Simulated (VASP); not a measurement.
Input of a VASP 6.6.1 run:

INCAR

```
PREC = Accurate
ENCUT = 600
EDIFF = 1E-7
ISMEAR = 0
SIGMA = 0.01
LREAL = False
LASPH = True
NELM = 100
ALGO = Normal
ISIF = 3
LWAVE = False
LCHARG = False
GGA = CA
IBRION = 2
NSW = 80
EDIFFG = -0.001
PSTRESS = 400.0
```

KPOINTS

```
regular mesh
0
Gamma
  8 8 8
```

The input POSCAR:

```
TlCl
1.0
    0.0000000000      3.0984315553      3.0984315553
    3.0984315553      0.0000000000      3.0984315553
    3.0984315553      3.0984315553      0.0000000000
Tl Cl
1 1
Direct
    0.0000000000      0.0000000000      0.0000000000
    0.5000000000      0.5000000000      0.5000000000
```

Potentials or basis: VASP PAW LDA potentials, release 64 (Tl_d, Cl).

The run is started by

```sh
$ cat potpaw_LDA.64/Tl_d/POTCAR potpaw_LDA.64/Cl/POTCAR > POTCAR
$ mpirun -np 1 vasp_std > vasp.out
```

Question: Estimate the relaxed cell.

Answer: a = 3.761 Å, b = 3.761 Å, c = 3.761 Å, α = 60.00°, β = 60.00°, γ = 60.00°.

Question: Estimate the space group after relaxing (to 0.05 Å).

Answer: Fm-3m (No. 225).

Question: Predict the band gap on the k mesh.

Answer: 0.65 eV, direct.

Question: Predict the relaxed volume.

Answer: 18.81 Å³/atom.

Final structure:
```
Tl Cl
1.0
     0.00000    2.65930    2.65930
     2.65930    0.00000    2.65930
     2.65930    2.65930    0.00000
Tl Cl
1 1
Cartesian
  0.0000 0.0000 0.0000
  2.6593 2.6593 2.6593
```

Caveat: the cell is relaxed towards a set pressure, so the enthalpy falls and the energy may rise; the volume moved by over 15 % at a fixed basis, so the end points are rough; spin-orbit coupling is left out, which as a rule narrows the gap of such compounds by several tenths of an eV. A k mesh can miss the band edges.

Timing: the LDA cell relaxation behind this (2 atoms in its input) took 2.9 min of wall time on one MPI rank of Intel Xeon Platinum 8375C (Ice Lake). The host was shared with other jobs.
